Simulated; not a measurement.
A plane-wave DFT run (scalar-relativistic PAW potentials unless the input names others): input and command.

```yaml
crystal:
  lattice:
    - [0.0, 3.095, 3.095]
    - [3.095, 0.0, 3.095]
    - [3.095, 3.095, 0.0]
  atoms:
    - { symbol: "Y", position: [0.5, 0.5, 0.5] }
    - { symbol: Sb, position: [0.0, 0.0, 0.0] }
basis:
  ecutwfc: 420
kpoints:
  mp_grid: { grid: [16, 16, 16] }
hamiltonian:
  xc: pbe
scf:
  max_iter: 50
output:
  forces: true
  eigenvalues: true
  stress: true
relax:
  adjacent_minimum: "off"
  f_tol: 0.01
  max_steps: 80
  cell: { stress_tol: 0.05 }
```

```bash
dft run input.yaml --threads 1 --pin off --max-ram 2560MiB --backend cpu --events-out ev --progress --plain --runs-dir out
```

Q: What will the program do with this input?

A: The program refuses it, because of no occupation method (scf.occupations: {"method": "gaussian", "width": 0.1} → not typed). With the sound run's settings it is accepted.

Abridged log:
```
Error: YAML parse error: `scf.occupations.method` is required: fixed only where the cell keeps a band gap throughout the run, explicit beside scf.occupations.values (under evaluate: without them), else a smearing such as fermi_dirac (scf.occupations.width is optional; its entry in the input reference gives the default)
```